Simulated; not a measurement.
**Sr5Al9: field gradients at two levels of theory**

Cell: a computed structure from the Materials Project (it need not be an observed phase), atoms as given.

Space group R-3m:H (No. 166); a = 5.8538, c = 35.6239 Å, γ = 120.00°.

| site | Wyckoff | site symmetry | x | y | z |
| --- | --- | --- | --- | --- | --- |
| Sr1 | 3b | -3m | 0.0000 | 0.0000 | 0.5000 |
| Sr2 | 6c | 3m | 0.0000 | 0.0000 | 0.7830 |
| Sr4 | 6c | 3m | 0.0000 | 0.0000 | 0.6831 |
| Al6 | 3a | -3m | 0.0000 | 0.0000 | 0.0000 |
| Al7 | 6c | 3m | 0.0000 | 0.0000 | 0.8760 |
| Al9 | 18h | .m | 0.1634 | 0.3268 | 0.6008 |

One atom of each set is listed; the run and its k-mesh use a cell of 14 atoms with edges of 12.35, 12.35, 12.35 Å.

First run. Level of theory: DFT, PBE, plane waves and PAW, scalar-relativistic, 420 eV cutoff, Γ-centred 7×7×7 k-points, Fermi–Dirac smearing 0.05 eV.

```json
{"site": "Sr1", "V_zz (10²¹ V/m²)": "-0.66", "η": "0.00"}
{"site": "Sr2", "V_zz (10²¹ V/m²)": "1.38", "η": "0.00"}
{"site": "Sr4", "V_zz (10²¹ V/m²)": "1.18", "η": "0.00"}
{"site": "Al6", "V_zz (10²¹ V/m²)": "0.093", "η": "0.00"}
{"site": "Al7", "V_zz (10²¹ V/m²)": "-0.58", "η": "0.00"}
{"site": "Al9", "V_zz (10²¹ V/m²)": "1.31", "η": "0.58"}
```

Second run. The same atoms and settings, except that the functional is r2SCAN and the cutoff is 500 eV.

Question: What does the second run give?

Answer: 

```json
{"site": "Sr1", "V_zz": "-0.45", "η": "0.00", "change of V_zz": "+0.21"}
{"site": "Sr2", "V_zz": "1.50", "η": "0.00", "change of V_zz": "+0.12"}
{"site": "Sr4", "V_zz": "1.24", "η": "0.00", "change of V_zz": "+0.06"}
{"site": "Al6", "V_zz": "0.22", "η": "0.00", "change of V_zz": "+0.13"}
{"site": "Al7", "V_zz": "-0.52", "η": "0.00", "change of V_zz": "+0.06"}
{"site": "Al9", "V_zz": "1.39", "η": "0.49", "change of V_zz": "+0.08"}
```

The largest change of V_zz is on Sr1, from -0.66 to -0.45.

The run finds no gap above 0.1 eV (a metal, or nearly one), so the gradients can move by 10 % or more with the k-mesh. Without spin–orbit coupling (the program notes it for Sr) the gradients can shift by some per cent, and by up to a factor of two, as the program warns.
For the second run: With these PAW files V_zz is typically within 2 to 3 % of all-electron values, but misses above 10 % occur on Al.

Of two timed runs behind this (inputs of 14 atoms), the shorter took 85 s of wall time and the longer 2.5 min, on one thread of Intel Xeon Platinum 8259CL (Skylake/Cascade Lake). Launch command: `dft run input.yaml --threads 1 --pin off --max-ram 2560MiB --backend cpu --events-out ev --progress --plain --runs-dir out`. The hosts were shared, so the times are rough. The program was a development build.
